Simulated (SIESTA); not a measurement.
# SbAs in SIESTA: further runs, part 2 of 2

SIESTA 5.4.2.

## (4) Band structure, PBE

Input file SbAs.fdf:

```
SystemName                      SbAs
SystemLabel                     SbAs
NumberOfSpecies                 2
NumberOfAtoms                   6
%block ChemicalSpeciesLabel
  1  51 Sb
  2  33 As
%endblock ChemicalSpeciesLabel

LatticeConstant                 1.0 Ang
%block LatticeVectors
     4.0654282438     0.0000000000     0.0000000000
    -2.0327141219     3.5207641364     0.0000000000
     0.0000000000     0.0000000000    23.8254116680
%endblock LatticeVectors
AtomicCoordinatesFormat         Fractional
%block AtomicCoordinatesAndAtomicSpecies
     0.3333333333     0.6666666667     0.3147899438  1  Sb
     0.6666666667     0.3333333333     0.3732243200  2  As
     0.0000000000     0.0000000000     0.4707828119  1  Sb
     0.3333333333     0.6666666667     0.5292171881  2  As
     0.6666666667     0.3333333333     0.6267756800  1  Sb
     0.0000000000     0.0000000000     0.6852100562  2  As
%endblock AtomicCoordinatesAndAtomicSpecies

%block kgrid.MonkhorstPack
    8   0   0  0.0
    0   8   0  0.0
    0   0   1  0.0
%endblock kgrid.MonkhorstPack
XC.Functional                   GGA
XC.Authors                      PBE
PAO.BasisSize                   TZDP
PAO.EnergyShift                 0.003 Ry
Mesh.Cutoff                     500 Ry
OccupationFunction              FD
ElectronicTemperature           0.05 eV
Slab.DipoleCorrection           vacuum
MaxSCFIterations                120
SCF.MustConverge                false
SCF.Mixer.Method                Pulay
SCF.Mixer.Weight                0.25
SCF.Mixer.History               8
SCF.DM.Tolerance                5.0e-05
SCF.H.Tolerance                 1.0e-03 eV
WriteForces                     true
Charge.Mulliken                 end
BandLinesScale                  ReciprocalLatticeVectors
%block BandLines
    1    0.000000   0.000000   0.000000  \Gamma
   14    0.500000   0.000000   0.000000  M
    8    0.333333   0.333333   0.000000  K
   16    0.000000   0.000000   0.000000  \Gamma
    2    0.000000   0.000000   0.500000  A
   14    0.500000   0.000000   0.500000  L
    8    0.333333   0.333333   0.500000  H
   16    0.000000   0.000000   0.500000  A
    1    0.500000   0.000000   0.500000  L
    2    0.500000   0.000000   0.000000  M
    1    0.333333   0.333333   0.000000  K
    2    0.333333   0.333333   0.500000  H
%endblock BandLines
%block PAO.PolarizationScheme
  Sb non-perturbative
  As non-perturbative
%endblock PAO.PolarizationScheme
%block PAO.Basis
  Sb 4
  n=5 0 3
    5.984 0.000 0.000
  n=5 1 3
    7.890 0.000 0.000
  n=4 2 2
    3.483 0.000
  n=5 2 2
    7.890 0.000
  As 4
  n=4 0 3
    5.512 0.000 0.000
  n=4 1 3
    7.356 0.000 0.000
  n=3 2 2
    2.890 0.000
  n=4 2 2
    7.356 0.000
%endblock PAO.Basis
```

Potentials or basis: PseudoDojo 0.4 standard (PBE files), TZDP (energy shift 0.003 Ry; two zetas on semicore shells).

On the command line:

```console
$ siesta SbAs.fdf > SbAs.out 2>&1
```

SbAs.out:

```text
Version         : 5.4.2

[... 6 lines left out ...]
 NOTE: Please see the manual for full details and compatibility measures.

reinit: Reading from file SbAs.fdf

reinit: -----------------------------------------------------------------------
reinit: System Name: SbAs
reinit: -----------------------------------------------------------------------
reinit: System Label: SbAs
reinit: -----------------------------------------------------------------------

initatom: Reading input for the pseudopotentials and atomic orbitals ----------
Species number:   1 Atomic number:   51 Label: Sb
Species number:   2 Atomic number:   33 Label: As

Ground state valence configuration (from tables):   5s02  5p03  5d00  4f00
Ground state valence configuration (from tables):   4s02  4p03  4d00  4f00

---- Processing specs for species: Sb
Reading pseudopotential information in PSML from:
  Sb.psml
PSML file version: 1.1
Using libxc ids:  101 130
GGA--PBE XC_GGA_X_PBE--XC_GGA_C_PBE pb
Semicore shell(s) with 10 electrons included in the valence for Sb

---- Processing specs for species: As
Reading pseudopotential information in PSML from:
  As.psml
PSML file version: 1.1
Using libxc ids:  101 130
GGA--PBE XC_GGA_X_PBE--XC_GGA_C_PBE pb
Semicore shell(s) with 10 electrons included in the valence for As
Using non-perturbative polarization scheme for Sb
Using non-perturbative polarization scheme for As

---- Pseudopotential check for Sb

Pseudized shells:
5s( 2.00) rc: 1.80
5p( 3.00) rc: 2.10
4d(10.00) rc: 1.80
Valence configuration for ps generation: 4d:5s:5p: Total charge:  15.000000
Semicore shell(s): 4d

---- Pseudopotential check for As

[... 743 lines left out ...]
siesta:     0.000063   -0.002745   -0.000000
siesta:     0.000001   -0.000000   -0.005744

siesta: Cell volume =        341.022980 Ang**3

siesta: Pressure (static):
siesta:                Solid            Molecule  Units
siesta:           0.00004105          0.00002056  Ry/Bohr**3
siesta:           0.00376910          0.00188805  eV/Ang**3
siesta:           6.03876543          3.02498849  kBar

Basis Enthalpy Calculation:
    Basis Pressure for species 1(Sb) :      0.2000000 GPa
    Basis Pressure for species 2(As) :      0.2000000 GPa

    Orbital volume contribution        =           8.668702 eV
    (Free)E + p_basis*V_orbitals       =      -16072.801197 eV
    (Free)Eharris+ p_basis*V_orbitals  =      -16072.801197 eV

mulliken: Atomic and Orbital Populations:

Species: Sb
Atom  Qatom  Qorb
               5s      5s      5s      5py     5pz     5px     5py     5pz
               5px     5py     5pz     5px     4dxy    4dyz    4dz2    4dxz
               4dx2-y2 4dxy    4dyz    4dz2    4dxz    4dx2-y2 5dxy    5dyz
               5dz2    5dxz    5dx2-y2 5dxy    5dyz    5dz2    5dxz    5dx2-y2

   1 14.885   1.336  -0.156   0.582   0.617   0.931   0.617   0.065   0.085
              0.065   0.184   0.089   0.184   1.949   1.948   1.947   1.948

              1.949   0.050   0.053   0.053   0.053   0.050   0.032   0.027
[... 11 lines left out ...]
              1.946   0.055   0.056   0.056   0.056   0.055   0.063   0.078

              0.056   0.078   0.063   0.051   0.066   0.026   0.066   0.051

Species: As
Atom  Qatom  Qorb
               4s      4s      4s      4py     4pz     4px     4py     4pz
               4px     4py     4pz     4px     3dxy    3dyz    3dz2    3dxz
               3dx2-y2 3dxy    3dyz    3dz2    3dxz    3dx2-y2 4dxy    4dyz
               4dz2    4dxz    4dx2-y2 4dxy    4dyz    4dz2    4dxz    4dx2-y2

   2 15.076   1.478  -0.139   0.469   0.106   0.324   0.106   0.177  -0.016
              0.177   0.591   0.668   0.591   1.991   1.992   1.990   1.992

              1.991   0.012   0.013   0.012   0.013   0.012   0.049   0.059
[... 11 lines left out ...]
              1.989   0.011   0.012   0.011   0.012   0.011   0.027   0.013

              0.015   0.013   0.027   0.021   0.035   0.021   0.035   0.021

mulliken: Qtot =       90.000

Mulliken Atomic Populations:
Atom #   charge [q] valence [e]  Species
     1     0.114863   14.885137  Sb
     2    -0.076274   15.076274  As
     3     0.117308   14.882692  Sb
     4    -0.126206   15.126206  As
     5     0.136664   14.863336  Sb
     6    -0.166356   15.166356  As
 Total    -0.000000

siesta: Electric dipole (a.u.)  =   -0.000000   -0.000000   -0.085022
siesta: Electric dipole (Debye) =   -0.000000   -0.000000   -0.216105

Job completed
```

It took 2.2 min on 1 thread of Arm Neoverse V1, shared host; peak memory 0.51 GiB.

Results:

- Free energy: -16081.4699 eV
- Largest force: 0.543 eV/Å
- Band gap on the k mesh: none (metal or under the smearing width)

Forces on the atoms (eV/Å):
```
Sb   0.000  0.000 -0.535
As   0.000  0.000  0.543
Sb   0.000  0.000 -0.368
As   0.000  0.000  0.349
Sb   0.000  0.000 -0.467
As   0.000  0.000  0.479
```

Levels at the corners of the path, in eV from the Fermi level:
| point | band 41 | band 42 | band 43 | band 44 | band 45 | band 46 | band 47 | band 48 | band 49 | band 50 |
| --- | --- | --- | --- | --- | --- | --- | --- | --- | --- | --- |
| Γ | -1.61 | -1.33 | -1.33 | -0.94 | -0.41 | -0.10 | 1.08 | 1.09 | 1.75 | 1.86 |
| M | -3.00 | -2.94 | -2.46 | -2.12 | -1.06 | 0.11 | 1.24 | 1.50 | 1.74 | 1.98 |
| K | -3.26 | -3.11 | -2.16 | -1.98 | -1.93 | 1.28 | 1.42 | 1.59 | 2.97 | 3.07 |
| Γ | -1.61 | -1.33 | -1.33 | -0.94 | -0.41 | -0.10 | 1.08 | 1.09 | 1.75 | 1.86 |
| A | -1.61 | -1.33 | -1.33 | -0.94 | -0.41 | -0.10 | 1.08 | 1.09 | 1.75 | 1.86 |
| L | -3.00 | -2.94 | -2.46 | -2.12 | -1.06 | 0.11 | 1.24 | 1.50 | 1.74 | 1.98 |
| H | -3.26 | -3.11 | -2.16 | -1.98 | -1.93 | 1.28 | 1.42 | 1.59 | 2.97 | 3.07 |
| A | -1.61 | -1.33 | -1.33 | -0.94 | -0.41 | -0.10 | 1.08 | 1.09 | 1.75 | 1.86 |
| L | -3.00 | -2.94 | -2.46 | -2.12 | -1.06 | 0.11 | 1.24 | 1.50 | 1.74 | 1.98 |
| M | -3.00 | -2.94 | -2.46 | -2.12 | -1.06 | 0.11 | 1.24 | 1.50 | 1.74 | 1.98 |
| K | -3.26 | -3.11 | -2.16 | -1.98 | -1.93 | 1.28 | 1.42 | 1.59 | 2.97 | 3.07 |
| H | -3.26 | -3.11 | -2.16 | -1.98 | -1.93 | 1.28 | 1.42 | 1.59 | 2.97 | 3.07 |

Caveat: spin-orbit coupling is left out, which moves the levels of the heavy elements; the basis of atomic orbitals isn't converged, which shifts pressures, moduli and gaps.

## (5) Summary

| potentials or basis | gap on the mesh (eV) | largest force (eV/Å) |
| --- | --- | --- |
| PseudoDojo 0.4 standard (PBE files), DZDP (energy shift 0.003 Ry; two zetas on semicore shells) | none | 0.59 |
| PseudoDojo 0.4 standard (PBE files), TZP (energy shift 0.003 Ry; two zetas on semicore shells) | none | 0.68 |
| PseudoDojo 0.4 standard (PBE files), TZDP (energy shift 0.003 Ry; two zetas on semicore shells) | none | 0.54 |

Alike in all rows: task band structure; level PBE; no spin polarisation; cell as given; k mesh 8 × 8 × 1; smearing fermi-dirac 0.05 eV; grid cutoff 500 Ry; energy shift 0.003 Ry.

Caveats: spin-orbit coupling is left out, which moves the levels of the heavy elements; the basis of atomic orbitals isn't converged, which shifts pressures, moduli and gaps.

Absolute energies hang on the potentials; compare differences alone.
